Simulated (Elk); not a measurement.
SnS2 in Elk: the effect of functional

Crystal: SnS2.

```
Sn S
1.0
     3.67585    0.00000    0.00000
    -1.83792    3.18338    0.00000
     0.00000    0.00000   12.33895
Sn S
2 4
Cartesian
  1.8379 1.0611 1.5425
  0.0000 2.1223 7.7120
  0.0000 0.0000 6.2508
  0.0000 0.0000 0.0813
  0.0000 2.1223 3.0034
  1.8379 1.0611 9.1728
```

Measurements of this composition are mostly on another form, of space group No. 164.

Alike in all runs:

* Program: Elk 11.2.3 (patched build)
* Task: band structure
* Potentials or basis: APW+lo
* rgkmax: 8
* k mesh: 8 × 8 × 3
* Occupations: fermi-dirac, width 0.05 eV
* Spin: no spin polarisation

Task: One run gave: gap on the mesh 1.22 eV. Which functional did it use?
A. TB-mBJ
B. LDA
C. PBEsol

Result: B.

```tsv
functional	gap on the mesh (eV)
PBEsol	1.32
LDA	1.22
TB-mBJ	2.24
```

Caveats: spin-orbit coupling is left out, which moves the levels of the heavy elements; some core charge leaks from the spheres; this is a model potential without an energy functional, so only levels have meaning (some runs).

Wall times with 6 atoms in the input: PBEsol band structure, 1.9 min; LDA band structure, 1.9 min; TB-mBJ band structure, 7.6 min. They ran on 8 threads of Arm Neoverse V1. Launch command: `OMP_NUM_THREADS=8 elk`. Each time covers all that its run computed. The hosts were shared, so the times are rough.
